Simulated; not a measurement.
**Relaxing Y2C**

The calculation used an electronic-structure code, DFT PBE, scalar-relativistic, plane waves, PAW. Cutoff 420 eV, Γ-centred k mesh, Gaussian smearing, no spin polarisation in the final step.

A relaxed cell is given with its space group left out.

```
Y C
1.0
     1.80350    1.04125    6.14113
    -1.80350    1.04125    6.14113
     0.00000   -2.08250    6.14113
Y C
2 1
Direct
  0.73974 0.73974 0.73974
  0.26026 0.26026 0.26026
  0.00000 0.00000 0.00000
```

Formation energies are uncorrected and refer to the elements' standard structures at the same level.

(1) What space group does it have?

(2) What is its formation energy per atom?

(3) Is it a metal?

Answers

(1) R-3m (No. 166). Conventional cell: a = 3.607 Å, c = 18.423 Å. Y is coordinated by 3 C at 2.48 Å; around C lie 6 Y at 2.48 Å.

(2) -0.31 eV/atom.

(3) Yes, bands cross the Fermi level on the 18×18×18 mesh.

The final run used a 18×18×18 mesh on its 3-atom cell and 0.10 eV smearing. For metals, differences of a few meV/atom aren't resolved.

Cost: 2 runs of about 2.6 core-minutes in all, on Intel Xeon 6975P-C (Granite Rapids) (shared hosts).